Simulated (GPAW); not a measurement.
NbRu:

```
Ru Nb
1.0
     3.18400    0.00000    0.00000
     0.00000    3.18400    0.00000
     0.00000    0.00000    3.18400
Ru Nb
1 1
Direct
  0.50000 0.50000 0.50000
  0.00000 0.00000 0.00000
```

```yaml
Program: GPAW 26.7.0
Task: single point
Functional: PBE
Potentials_or_basis: GPAW PAW data sets (gpaw-data 1.2.1)
Cutoff: 600 eV
Basis: pw
k_mesh: 8 × 8 × 8
Occupations: fermi-dirac, width 0.05 eV
Spin: no spin polarisation
```

On this cell: pressure -2.8 GPa; largest force zero by symmetry; band gap on the k mesh none (metal or under the smearing width).

The same run follows on a disturbed copy (atoms moved at random, drawn with an rms of 0.05 Å):

```
Ru Nb
1.0
     3.18400    0.00000    0.00000
     0.00000    3.18400    0.00000
     0.00000    0.00000    3.18400
Ru Nb
1 1
Direct
  0.50359 0.50824 0.50945
  0.00849 0.99990 0.00095
```

Problem. What does the disturbed cell give?

Solution. The energy (extrapolated to zero smearing) moves by +0.8 meV/atom; pressure -2.7 GPa; largest force 0.082 eV/Å; band gap on the k mesh none (metal or under the smearing width).

Forces in eV/Å, atoms in the order of the input:
```
Ru   0.031 -0.053 -0.054
Nb  -0.031  0.053  0.054
```

Cost: of two timed runs behind this (PBE single point; inputs of 2 atoms), the shorter needed 22 s of wall time and the longer 2.4 min, on one thread of Arm Neoverse V1. The hosts were shared with other jobs.
